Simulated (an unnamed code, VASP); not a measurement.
# Two plane-wave programs on MgTe

File run.py:

```python
from ase.calculators.vasp import Vasp
from ase.dft.bandgap import bandgap
from ase.io import read

atoms = read('MgTe.cif', primitive_cell=True, subtrans_included=False)
calc = Vasp(
    directory='calc',
    pp='PBE',
    setups='recommended',
    prec='Accurate',
    encut=520,
    ediff=1e-06,
    ismear=0,
    sigma=0.01,
    lreal=False,
    lasph=True,
    nelm=60,
    algo='Normal',
    isif=2,
    lwave=False,
    lcharg=False,
    metagga='R2SCAN',
    lhfcalc=True,
    aexx=0.1,
    lmixtau=True,
    precfock='Fast',
    kpts=[5, 5, 3],
    gamma=True,
)
atoms.calc = calc

print('energy (eV):', atoms.get_potential_energy())
print('free energy (eV):', atoms.get_potential_energy(force_consistent=True))
print('forces (eV/A):')
print(atoms.get_forces())
print('stress (eV/A^3, Voigt):', atoms.get_stress())
print('Fermi level (eV):', calc.get_fermi_level())
gap, top, bottom = bandgap(calc)
print('band gap (eV):', gap, 'from (spin, k, band)', top, 'to', bottom)
```

File MgTe.cif:

```cif
data_MgTe
_cell_length_a 4.52000000
_cell_length_b 4.52000000
_cell_length_c 7.33000000
_cell_angle_alpha 90.00000000
_cell_angle_beta 90.00000000
_cell_angle_gamma 120.00000000
_space_group_name_H-M_alt 'P6_3mc'
_space_group_name_Hall 'P 6c -2c'
_space_group_IT_number 186
loop_
_space_group_symop_operation_xyz
'x,y,z'
'x-y,x,z+1/2'
'-y,x-y,z'
'-x,-y,z+1/2'
'-x+y,-x,z'
'y,-x+y,z+1/2'
'y,x,z+1/2'
'x,x-y,z'
'x-y,-y,z+1/2'
'-y,-x,z'
'-x,-x+y,z+1/2'
'-x+y,y,z'
loop_
_atom_site_label
_atom_site_type_symbol
_atom_site_symmetry_multiplicity
_atom_site_Wyckoff_symbol
_atom_site_fract_x
_atom_site_fract_y
_atom_site_fract_z
_atom_site_occupancy
Te1 Te 2 b 0.6666666667 0.3333333333 0.8850000000 1
Mg1 Mg 2 b 0.6666666667 0.3333333333 0.5000000000 1
```

File input.yaml:

```yaml
crystal:
  lattice:
    - [4.52, 0.0, 0.0]
    - [-2.26, 3.9144348251, 0.0]
    - [0.0, 0.0, 7.33]
  atoms:
    - { symbol: Te, position: [0.6666666667, 0.3333333333, 0.885] }
    - { symbol: Te, position: [0.3333333333, 0.6666666667, 0.385] }
    - { symbol: Mg, position: [0.6666666667, 0.3333333333, 0.5] }
    - { symbol: Mg, position: [0.3333333333, 0.6666666667, 0.0] }
hamiltonian:
  xc: r2scanh
  pseudopotentials: { kind: paw }
kpoints:
  mp_grid: { grid: [5, 5, 3] }
scf:
  occupations: { method: gaussian, width: 0.01 }
output:
  forces: true
  stress: true
  eigenvalues: true
  write_density: true
  write_potential: true
  elf: true
  volumetric_format: npy
```

Alike in both runs: task single point; functional r2SCANh; k mesh 5 × 5 × 3; occupations gaussian, width 0.01 eV; no spin polarisation.

|  | VASP | unnamed code |
| --- | --- | --- |
| version | VASP 6.6.1 | unnamed code |
| potentials or method | VASP PAW PBE potentials, release 64 (Te, Mg) | unnamed-code PAW |
| plane-wave cutoff (eV) | 520 | 500 |
| valence electrons in the cell | 16 | 52 |

|  | VASP | unnamed code | unnamed code less VASP |
| --- | --- | --- | --- |
| gap on the k mesh at the Fermi level (eV) | 3.71 | 3.75 | +0.041 |
| least direct gap on the mesh (eV) | 3.71 | 3.75 | +0.041 |
| pressure (GPa) | 1.4 | 1.6 | +0.16 |
| largest component of the traceless stress (GPa) | 0.87 | 0.89 | +0.013 |
| rms of the force components (eV/Å) | 0.139 | 0.138 | -0.0005 |

Atom by atom the forces differ by 0.000 eV/Å (rms over components). The two sets of potentials don't hold the same shells in valence.

Caveats: spin-orbit coupling is left out, which moves the levels of the heavy elements; the PAW data sets were made with another functional, which shifts forces and pressure a little (VASP); an odd mesh through Γ misses points on the zone boundary, where band edges often lie (VASP); odd divisions of the mesh miss points on the zone boundary, where band edges often lie, so the gap on the mesh can be too wide (unnamed code); the PAW data sets come from PBE, with cores solved anew for the run's functional, which leaves a small shift of forces and pressure (unnamed code); the thresholds are loose for stress (unnamed code).

Run times:

- unnamed code: 48 s of wall time on 2 threads of an Arm Neoverse V2, started by `dft run input.yaml --threads 2 --pin off --max-ram 5632MiB --backend cpu --events-out ev --progress --plain --runs-dir out`.

Each run was timed once on a host shared with other jobs, which can slow it. A time includes anything else that the run computed. The unnamed code was a development build.
